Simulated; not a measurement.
A vibration from a frozen displacement in Ti3Si

Level of theory: DFT PBEsol, scalar-relativistic, plane waves, PAW. The runs took a 420 eV cutoff, a Γ-centred 14×14×14 mesh and Gaussian smearing (0.15 eV). Collinear spins, started from moments 0.2, 0.2, 0.8, 0.0 μB in atom order; the magnetic state may not be the lowest. Energies are free energies at this smearing, counted from the undisturbed cell; pressure is positive in compression.

The undisturbed cell (relaxed at this level; it needn't be the usual structure):

```
CELL_PARAMETERS angstrom
0.00000 3.10797 3.10797
3.10797 0.00000 3.10797
3.10797 3.10797 0.00000
ATOMIC_POSITIONS crystal
Ti 0.75000 0.75000 0.75000
Ti 0.25000 0.25000 0.25000
Ti 0.00000 0.00000 0.00000
Si 0.50000 0.50000 0.50000
```

Atom 1 (Ti) is moved by x along the Cartesian unit vector (0.577, -0.577, -0.577); the cell and all other atoms stay fixed. The cell's volume is 60.04 Å³; the moved atoms weigh 47.867 u together and the others 123.819 u.

```csv
x (Å),ΔE (meV/cell),total force on the moved atoms along the move (eV/Å),pressure (GPa)
-0.1000,37.35,0.7680,0.2145
-0.0500,9.09,0.3682,0.0158
0.0000,0.00,0.0000,-0.0481
0.0750,19.27,-0.5052,0.0866
```

Task: What frequency belongs to this motion?

Result: The force constant is k = −dF/dx = 7.113 eV/Å², from the parabola through x = -0.0500, 0 and 0.0750. In every cell the moved atoms swing against the rest, so the mass is μ = m₁m₂/(m₁ + m₂) = 34.521 u, and ν̃ = 521.5 cm⁻¹ × √(|k|/μ) = 237 cm⁻¹. The pattern needn't be a normal mode: ν̃² is then a weighted mean of the squared nonzero frequencies at the zone centre of this cell, so it lies between the lowest and the highest of them.

Task: How far does the harmonic law reach?

Result: At x = -0.100 Å, kx²/2 = 35.57 meV against the computed 37.35 meV (+5.0 %): the well is still close to harmonic there.

In a metal these slopes depend on the k mesh and the smearing.

Cost: 4 runs of about 5.3 core-minutes in all, on Intel Xeon Platinum 8488C (Sapphire Rapids) (shared hosts).